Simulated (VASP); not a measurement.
# AlAs: relaxation on RPA forces

AlAs, P1 (no. 1), 2 atoms in the cell. PBE, RPA forces; PAW potentials As_GW, Al_GW (PBE set).

## Input

INCAR.step1:
```
ALGO     = Normal         # electronic algorithm
EDIFF    = 1E-8           # SCF threshold, eV
ENCUT    = 250            # plane-wave cutoff, eV
GGA      = PE             # functional
ISMEAR   = 0              # smearing method
ISYM     = 0            
LASPH    = T              # aspherical terms in the spheres
LCHARG   = F              # write CHGCAR
LREAL    = F              # projectors in reciprocal space
LWAVE    = T              # write WAVECAR
PREC     = Accurate       # precision mode
SIGMA    = 0.05           # smearing width, eV
```

INCAR.step2, as INCAR.step1 but for:
```
- ALGO = Normal
- LWAVE = T
+ ALGO = RPAR
+ EDIFFG = -0.02
+ IBRION = 2
+ ISIF = 0
+ LFOCKSTD = T
+ LRPAFORCE = T
+ LWAVE = F
+ MAXMEM = 3500
+ NOMEGA = 8
+ NSW = 8
+ POTIM = 0.3
+ PRECFOCK = Normal
```

KPOINTS:
```
k-points
0
Gamma
  2 2 2
```

POSCAR:
```
AlAs
1.0
    0.0000000000      2.8304000000      2.8304000000
    2.8304000000      0.0000000000      2.8304000000
    2.8304000000      2.8304000000      0.0000000000
As Al
1 1
Direct
    0.7375060000      0.7559150000      0.7601920000
   -0.0211170000     -0.0037740000      0.0352900000
```

Commands (each step's output is kept before the next begins):
```
cat potpaw_PBE.64/As_GW/POTCAR potpaw_PBE.64/Al_GW/POTCAR > POTCAR
cp INCAR.step1 INCAR
mpirun -np 4 vasp_std > vasp.out
cp INCAR.step2 INCAR
mpirun -np 4 vasp_std > vasp.out
```

## Result

Largest RPA force by step (eV/Å):

| Step | Force |
|---|---|
| 1 | 0.98 |
| 2 | 0.088 |
| 3 | 0.021 |
| 4 | 0.026 |
| 5 | 0.014 |

VASP 6.6.1 took 418 s on 4 cores (Intel Xeon Platinum 8259CL @ 2.50GHz (Skylake/Cascade Lake)), a shared host.
